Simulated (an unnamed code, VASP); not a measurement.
Two plane-wave programs on MnO2

File INCAR:

```
  PREC = Accurate
  ENCUT = 520
  EDIFF = 1E-6
  ISMEAR = 0
  SIGMA = 0.1
  LREAL = F
  LASPH = T
  NELM = 150
  ALGO = Normal
  ISIF = 2
  LWAVE = F
  LCHARG = F
  ISPIN = 2
  MAGMOM = 4 0 0
  LORBIT = 11
  LMAXMIX = 4
  GGA = PE
  IVDW = 12
  NBANDS = 24
```

The input KPOINTS:

```
regular mesh
0
Gamma
  8 8 4
```

File POSCAR:

```
MnO2
1.0
    2.5245981269     -1.4575950720     -0.0003974849
    2.5245981269      1.4575950720     -0.0003974849
   -1.6653303063      0.0000000000      4.6432031855
Mn O
1 2
Direct
    0.0000000000      0.0000000000      0.0000000000
    0.7359720354      0.7359720354      0.2101184387
    0.2640279646      0.2640279646      0.7898815613
```

Input for the unnamed code:

```yaml
crystal:
  lattice:
    - [2.5245981269, -1.457595072, -0.0003974849]
    - [2.5245981269, 1.457595072, -0.0003974849]
    - [-1.6653303063, 0.0, 4.6432031855]
  atoms:
    - { symbol: Mn, position: [0.0, 0.0, 0.0], spin: 4.0 }
    - { symbol: O, position: [0.7359720354, 0.7359720354, 0.2101184387] }
    - { symbol: O, position: [0.2640279646, 0.2640279646, 0.7898815613] }
basis:
  ecutwfc: 420
kpoints:
  mp_grid: { grid: [8, 8, 4] }
hamiltonian:
  xc: pbe
  dispersion: d3bj
scf:
  occupations: { method: gaussian, width: 0.1 }
  lower_state_search: "off"
output:
  forces: true
  stress: true
  eigenvalues: true
  populations: true
magnetization:
  spin_polarized: true
```

Alike in both runs: task single point; functional PBE; dispersion D3(BJ); k mesh 8 × 8 × 4; occupations gaussian, width 0.1 eV; collinear spin.

```csv
,VASP,unnamed code
version,VASP 6.6.1,unnamed code
potentials or method,"VASP PAW PBE potentials, release 64 (Mn_pv, O)","scalar-relativistic, plane waves, PAW"
plane-wave cutoff (eV),520,420
valence electrons in the cell,25,27
```

VASP gave:

| Item | Value |
| --- | --- |
| gap on the k mesh at the Fermi level (eV) | 1.04 |
| least direct gap on the mesh (eV) | 1.15 |
| pressure (GPa) | -8.0 |
| largest component of the traceless stress (GPa) | 1.88 |
| rms of the force components (eV/Å) | 0.300 |
| net moment per atom (μB) | 1.00 |
| size of the moment on the site where the two differ most (μB) | 2.90 |

Task: Which values does the unnamed code return?

Result: gap on the k mesh at the Fermi level (eV): 1.08; least direct gap on the mesh (eV): 1.19; pressure (GPa): -8.9; largest component of the traceless stress (GPa): 2.23; rms of the force components (eV/Å): 0.337; net moment per atom (μB): 1.00; size of the moment on the site where the two differ most (μB): 2.57.

Site moments also hang on the region over which each program counts them. Atom by atom the forces differ by 0.037 eV/Å (rms over components). The two sets of potentials don't hold the same shells in valence.

Caveats: a cell with one magnetic atom can't hold antiferromagnetic order, which such compounds often take. A k mesh can miss the band edges.
